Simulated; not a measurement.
A first try at an equation of state with a fit of WN₂, space group I4_1/amd, using the Python package of the program (0.2.0).

`eos_wn2.py`
```python
'''Bulk modulus of WN2 from an E(V) curve.'''

from dataclasses import dataclass

import dft as az
import numpy as np
from scipy.optimize import curve_fit


@dataclass(frozen=True)
class Options:
    cutoff_ev: int = 510
    occupations: str = 'Gaussian'
    net_charge: int = -2
    max_scf: int = 90
    kgrid: tuple[int, ...] = (8, 8, 8)


cfg = Options()

vectors0 = np.array([
    [-1.896365, 1.896365, 5.314996],
    [1.896365, -1.896365, 5.314996],
    [1.896365, 1.896365, -5.314996],
])
sites = [
    ('W', (0.0, 0.0, 0.0)),
    ('W', (0.75, 0.25, 0.5)),
    ('N', (0.802624, 0.802624, 0.0)),
    ('N', (0.947376, 0.447376, 0.5)),
    ('N', (0.552624, 0.052624, 0.5)),
    ('N', (0.197376, 0.197376, 0.0)),
]


def on_lattice(cell):
    crystal = az.Crystal(lattice=az.Lattice.of(cell))
    for symbol, position in sites:
        crystal = crystal.atom(symbol, position)
    return crystal

def vinet(v, e0, v0, b0, b1):
    eta = (v / v0) ** (1 / 3)
    return e0 + 2 * b0 * v0 / (b1 - 1) ** 2 * (2 - (5 + 3 * b1 * (eta - 1) - 3 * eta) * np.exp(-1.5 * (b1 - 1) * (eta - 1)))

# uniform scaling of the cell
volumes, energies = [], []
for scale in np.linspace(0.92, 1.08, 7):
    cell = vectors0 * scale ** (1 / 3)
    calc = (
        on_lattice(cell).calculation()
        .functional(az.Functional.PBESOL)
        .basis(cfg.cutoff_ev)
        .occupations(cfg.occupations)
        .charge(cfg.net_charge)
        .scf(max_iterations=cfg.max_scf)
        .kpoints(*cfg.kgrid)
    )
    rep = calc.run(threads=1, pin='off').report
    volumes.append(abs(np.linalg.det(cell)) / len(sites))
    energies.append(rep['free_energy_ev'] / len(sites))
    print(f'V = {volumes[-1]:8.4f} A^3/atom  F = {energies[-1]:.5f} eV/atom')

guess = (min(energies), volumes[int(np.argmin(energies))], 0.5, 4.5)
(e0, v0, b0, b1), _ = curve_fit(vinet, np.array(volumes), np.array(energies), p0=guess, maxfev=20000)
print(f'Vinet fit: V0 = {v0:.4f} A^3/atom, B0 = {160.21766 * b0:.1f} GPa, B1 = {b1:.2f}')
print('largest residual', round(1000 * float(np.abs(vinet(np.array(volumes), e0, v0, b0, b1) - energies).max()), 3), 'meV/atom')
```

`python eos_wn2.py` gives:
```text
V =  11.7231 A^3/atom  F = -3666.73679 eV/atom
V =  12.0629 A^3/atom  F = -3666.94201 eV/atom
V =  12.4027 A^3/atom  F = -3667.11953 eV/atom
V =  12.7425 A^3/atom  F = -3667.27252 eV/atom
V =  13.0823 A^3/atom  F = -3667.40372 eV/atom
V =  13.4221 A^3/atom  F = -3667.51557 eV/atom
V =  13.7619 A^3/atom  F = -3667.61019 eV/atom
Vinet fit: V0 = 16.8578 A^3/atom, B0 = 126.6 GPa, B1 = 4.70
largest residual 0.001 meV/atom
```

The script ran to its end, but the result can't be trusted. Why?

The fault: the net charge is wrong for this system. Mended:

```diff
--- before
+++ after
@@ -13,3 +13,2 @@
     occupations: str = 'Gaussian'
-    net_charge: int = -2
     max_scf: int = 90
@@ -54,3 +53,2 @@
         .occupations(cfg.occupations)
-        .charge(cfg.net_charge)
         .scf(max_iterations=cfg.max_scf)
```

The mended script runs so:

```console
$ python eos_wn2.py
V =  11.7231 A^3/atom  F = -3671.36286 eV/atom
V =  12.0629 A^3/atom  F = -3671.38702 eV/atom
V =  12.4027 A^3/atom  F = -3671.39261 eV/atom
V =  12.7425 A^3/atom  F = -3671.38209 eV/atom
V =  13.0823 A^3/atom  F = -3671.35764 eV/atom
V =  13.4221 A^3/atom  F = -3671.32113 eV/atom
V =  13.7619 A^3/atom  F = -3671.27420 eV/atom
Vinet fit: V0 = 12.3433 A^3/atom, B0 = 282.2 GPa, B1 = 4.21
largest residual 0.001 meV/atom
```

Total energies depend on the potentials; only differences at equal settings carry meaning. Spin is left out of this run. Shape and fractional positions are held along the curve, so the bulk modulus is an upper value where they are free to relax. For a metal this k-point mesh is coarse: on a finer one energies can move by several to tens of meV an atom and pressures by half a GPa or more, differences at one mesh by less. Spin-orbit coupling, which matters for elements this heavy, is left out. This cell is a computed structure, which may not be the phase found in nature. Hardware and time: 59 s on 1 thread of Arm Neoverse V1, with other jobs on the host, peak memory 0.52 GiB.
